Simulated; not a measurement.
**TaC (Fm-3m): response to moved atoms and strain**

How does TaC (Fm-3m) push back when it is distorted? Each run changes the relaxed cell in one way.

Program: an electronic-structure code. Level of theory: DFT PBE with spin–orbit coupling, plane waves, PAW. These are calculated values, not measurements.

4 further runs of the same task are left out: 2 for a known fault of the program, 2 set aside as unsound or not needed. Runs told in other sessions of the task aren't counted.

**1. The starting structure**

Symmetry: Fm-3m, No. 225, cubic system. Conventional cell: a = 4.474 Å, b = 4.474 Å, c = 4.474 Å, α = 90.00°, β = 90.00°, γ = 90.00°. Ta (site symmetry m-3m) has 6 C at 2.24 Å in its first shell of neighbours. Around C (site symmetry m-3m) lie 6 Ta at 2.24 Å.

As a file:

```cif
data_structure
_symmetry_space_group_name_H-M 'P 1'
_symmetry_Int_Tables_number 1
_cell_length_a 3.1635
_cell_length_b 3.1635
_cell_length_c 3.1635
_cell_angle_alpha 60.000
_cell_angle_beta 60.000
_cell_angle_gamma 60.000
_cell_volume 22.39
loop_
_atom_site_label
_atom_site_type_symbol
_atom_site_fract_x
_atom_site_fract_y
_atom_site_fract_z
_atom_site_occupancy
Ta1 Ta 0.00000 0.00000 0.00000 1
C1 C 0.50000 0.50000 0.50000 1
```

This cell comes from an earlier session at PBE with spin–orbit coupling: 11.194 Å³/atom at 0.00 GPa, on a 14×14×14 mesh.

The changes: atom 1 (Ta) moved 0.08 Å along z; strain e2 = -0.01, atoms carried along.

**2. Atom 1 (Ta) moved 0.08 Å along z**

File input.yaml:

```yaml
crystal:
  lattice:
    - [0.0, 2.2369519864, 2.2369519864]
    - [2.2369519864, 0.0, 2.2369519864]
    - [2.2369519864, 2.2369519864, 0.0]
  atoms:
    - { symbol: Ta, position: [0.0178814745, 0.0178814745, -0.0178814745] }
    - { symbol: C, position: [0.5, 0.5, 0.5] }
basis:
  ecutwfc: 420
  ecutrho_ratio: 4
kpoints:
  mp_grid: { grid: [14, 14, 14] }
hamiltonian:
  xc: pbe
scf:
  occupations: { method: gaussian, width: 0.05 }
output:
  forces: true
  stress: true
  eigenvalues: true
  populations: true
  write_density: true
  write_potential: true
  elf: true
  volumetric_format: npy
magnetization:
  noncollinear: true
  spin_orbit: true
```

Run with:

```
dft run input.yaml --threads 4 --pin off --max-ram 7168MiB --backend cpu --events-out ev --progress --plain --runs-dir out
```

What it wrote, cut to the lines that bear on the results:

```text
Warning: RAYON_NUM_THREADS=4 ignored (pool sized by the plan → 4); use --threads N
[...]
Pseudopotentials: kind: paw_fr
Pseudopotential: Ta, paw_fr, valence charge 13, recommended cutoff 420 eV (normal), Ta.paw#standard-fr
Pseudopotential: C, paw_fr, valence charge 4, recommended cutoff 420 eV (normal), C.paw#standard-fr
Functional definition: PBE
[...]
non-collinear run that drives no moment, with spin-orbit: no starting moment large enough to seed its density (crystal.atoms[].spin), no starting occupations that ask for one, no magnetisation constraint and no magnetic field, so the semilocal B_xc is pinned to zero
Crystal: 2 atoms, lattice volume = 22.387 Å³
Basis set: ecut = 420 eV, 411 PW (Γ), exchange–correlation on 48×48×48 points (8 copies of the dense FFT grid, shifted against one another)
Bands: 26, of which v1, the nominal top of the filled ones, is band 17 counted from 1 (16 counted from 0)
Symmetry: 8 space group operations + 8 with time reversal
Magnetic group: BNS 107.228 (UNI 888), of the structure as read, at distance tolerance 2.8e-5 Å
k-points: 244 of 2744 (time reversal used)
Projection manifold: j_resolved (fully-relativistic pseudo-atomic orbitals)
[...]
SCF iter   1: F=—  HF=-10207.793563 eV  |F-HF|=—  |Δ(HF+E_count)|=         —  Δρ=1.11e-1  dr2=3.80e0  dr2_m=0.00e0 (ungated)  ethr=3.10e-3  |M|=0.00e0 ∫|m|=0.00e0 μB  |m|>n=0.0e0 m-floor=0.0e0 τ_xc=0.0e0  β_m=0.30  ⟨swp⟩=5.8  Hψ=30838  notcnv=0  defer=33
[...]
SCF iter   7: F=-10206.888906 eV  HF=-10206.888906 eV  |F-HF|=7.57e-9  |Δ(HF+E_count)|=   4.54e-8  Δρ=5.85e-6  dr2=9.29e-9  dr2_m=0.00e0 (ungated)  ethr=4.68e-10  |M|=0.00e0 ∫|m|=0.00e0 μB  |m|>n=0.0e0 m-floor=0.0e0 τ_xc=0.0e0  ⟨swp⟩=6.0  Hψ=34951  notcnv=0
[...]
SCF converged after 7 iterations
Magnetization: |M| = 0.0000 μB,  M = (+0.0000, +0.0000, +0.0000) μB
Absolute magnetization: 0.0000 μB (∫|m|)
  site 0: m = (+0.0000, +0.0000, +0.0000) μB, |m| = 0.0000 μB  (R = 0.89 Å)
  site 1: m = (+0.0000, +0.0000, +0.0000) μB, |m| = 0.0000 μB  (R = 0.89 Å)
Free energy (F): -10206.888906 eV
[...]
E sigma→0 (E₀):  -10206.888389 eV
Entropy (-TS):   -0.001034 eV (-0.517 meV/atom)
Fermi energy:    19.823229 eV
[...]
--- Forces (eV/Å), atoms counted from 1 ---
  atom   1  Ta    -0.00000000    -0.00000000    -0.94138873
  atom   2  C      0.00000000     0.00000000     0.94142574
[...]
--- Stress (GPa, compression-positive) ---
       -0.087467       0.000000       0.000000
        0.000000      -0.087467       0.000000
        0.000000       0.000000       2.973033
  P = ⅓ Tr σ = 0.9327 GPa (9.327 kbar)
--- Band table (eV; the first three rows and the last of 244) ---
  k-point 0: bands = ["-48.8729", "-48.8729", "-21.6320", "-21.6320", "-12.8158", "-12.8158", "-12.8119", "-12.8119", "5.0433", "5.0433", "18.0493", "18.0493", "18.1786", "18.1786", "18.5260", "18.5260", "18.8537", "18.8537", "19.5009", "19.5009", "19.6407", "19.6407", "20.4796", [...]
--- Löwdin populations: 2 sites ---
  site symbol       q [e]
     0     Ta     12.1353
     1      C      4.8057
  spilling = 0.003469 (of n_electrons = 17.000000)
```

Wall time 13 s (4 threads of Arm Neoverse V2, shared host); peak memory 0.61 GiB.

Result: volume 11.194 Å³/atom, pressure 0.93 GPa, no gap.

Forces on the atoms, as numbers:

| atom | x (eV/Å) | y (eV/Å) | z (eV/Å) |
| --- | --- | --- | --- |
| Ta1 | 0.000 | 0.000 | -0.941 |
| C2 | 0.000 | 0.000 | 0.941 |

The maps below are laid out on this run's own conventional cell (a, b, c = 3.164, 3.164, 4.474 Å).

Density in a lattice plane of the grid's cell (edges 3.16 and 4.47 Å, at 0.000 of the third edge), which holds Ta and C.

Ten even steps from '0' (0.15 e/Å³) to '9' (4.55 e/Å³):
```
7997300000003799
9985200000002589
7652100000001256
3321000000000123
1100000000000001
1100000000000001
2111000000000111
3321000000000123
3332100000001233
3332100000001233
3332100000001233
3221000000000122
1110000000000011
1100000000000001
0000000000000000
1100000000000001
4421000000000124
8863100000001368
9996200000002699
6897310000013798
```
Columns run along the first of these edges and rows up along the second, over one cell in 16 and 20 even steps from the bottom left corner. Atoms in the plane (fractional): Ta at (0.00, 0.98), C at (0.00, 0.50).

ELF in the same plane.

Ten even steps from '0' (0.00) to '9' (0.78):
```
0379721232127972
6798521232125897
8886311222113688
6543112222211345
4333222222222333
7766543222345667
9999864222468999
7899975323579998
2379985333589974
0169986434689961
1379986434689973
7799975333579998
9999864323468999
7777643222346777
3333332222233333
3322122222221223
7764111222112467
8997311222113799
4689621232126986
0179731232137972
```
Columns run along the first of these edges and rows up along the second, over one cell in 16 and 20 even steps from the bottom left corner. Atoms in the plane (fractional): Ta at (0.00, 0.98), C at (0.00, 0.50).

Both are smooth fields of the valence electrons: close to the nuclei they are not physical.

Maxima of ELF outside the ion cores: 0.78 in the shell around C, 0.7 Å from C.

**3. Strain e2 = -0.01, atoms carried along**

File input.yaml:

```yaml
crystal:
  lattice:
    - [0.0, 2.2145824665, 2.2369519864]
    - [2.2369519864, 0.0, 2.2369519864]
    - [2.2369519864, 2.2145824665, 0.0]
  atoms:
    - { symbol: Ta, position: [0.0, 0.0, 0.0] }
    - { symbol: C, position: [0.5, 0.5, 0.5] }
basis:
  ecutwfc: 420
  ecutrho_ratio: 4
kpoints:
  mp_grid: { grid: [14, 14, 14] }
hamiltonian:
  xc: pbe
scf:
  occupations: { method: gaussian, width: 0.05 }
output:
  forces: true
  stress: true
  eigenvalues: true
  populations: true
magnetization:
  noncollinear: true
  spin_orbit: true
```

Run with:

```
dft run input.yaml --threads 4 --pin off --max-ram 7168MiB --backend cpu --events-out ev --progress --plain --runs-dir out
```

What it wrote, cut to the lines that bear on the results:

```text
Warning: RAYON_NUM_THREADS=4 ignored (pool sized by the plan → 4); use --threads N
[...]
[... 4 set-up lines as earlier in the session ...]
[...]
non-collinear run that drives no moment, with spin-orbit: no starting moment large enough to seed its density (crystal.atoms[].spin), no starting occupations that ask for one, no magnetisation constraint and no magnetic field, so the semilocal B_xc is pinned to zero
Crystal: 2 atoms, lattice volume = 22.163 Å³
Basis set: ecut = 420 eV, 411 PW (Γ), exchange–correlation on 48×48×48 points (8 copies of the dense FFT grid, shifted against one another)
Bands: 26, of which v1, the nominal top of the filled ones, is band 17 counted from 1 (16 counted from 0)
[...]
SCF converged after 7 iterations
Magnetization: |M| = 0.0000 μB,  M = (+0.0000, +0.0000, +0.0000) μB
Absolute magnetization: 0.0000 μB (∫|m|)
  site 0: m = (+0.0000, +0.0000, +0.0000) μB, |m| = 0.0000 μB  (R = 0.91 Å)
  site 1: m = (+0.0000, +0.0000, +0.0000) μB, |m| = 0.0000 μB  (R = 0.91 Å)
Free energy (F): -10206.921327 eV
[...]
E sigma→0 (E₀):  -10206.920587 eV
Entropy (-TS):   -0.001480 eV (-0.740 meV/atom)
Fermi energy:    20.055305 eV
[...]
--- Forces (eV/Å), atoms counted from 1 ---
  atom   1  Ta    -0.00000000     0.00000000     0.00000000
  atom   2  C      0.00000000     0.00000000    -0.00000000
[...]
--- Stress (GPa, compression-positive) ---
        1.448544       0.000000       0.000000
        0.000000       7.292281       0.000000
        0.000000       0.000000       1.448544
  P = ⅓ Tr σ = 3.3965 GPa (33.965 kbar)
--- Band table (eV; the first three rows and the last of 244) ---
[... band rows left out ...]
[...]
--- Löwdin populations: 2 sites ---
  site symbol       q [e]
     0     Ta     12.1380
     1      C      4.8035
  spilling = 0.003442 (of n_electrons = 17.000000)
```

Wall time 7.4 s (4 threads of Arm Neoverse V2, shared host); peak memory 0.57 GiB.

Result: volume 11.082 Å³/atom, pressure 3.40 GPa, metallic.

**4. The distortions side by side**

| change | change of free energy (meV/atom) | largest force (eV/Å) | largest change of stress (GPa) |
| --- | --- | --- | --- |
| atom 1 (Ta) moved 0.08 Å along z | 18.65 | 0.941 | 2.97 |
| strain e2 = -0.01, atoms carried along | 2.44 | 0.000 | 7.29 |

Moving atom 1 by 0.08 Å meets a restoring force of 0.941 eV/Å along the move, a force constant of about 11.8 eV/Å². The strain e2 = -0.01 changes that stress component by +7.29 GPa (compression positive), a ratio of 729 GPa; that is a secant over a finite strain with the atoms carried along, not the elastic constant. No change lowers the energy by more than 0.5 meV/atom; other distortions weren't tried.
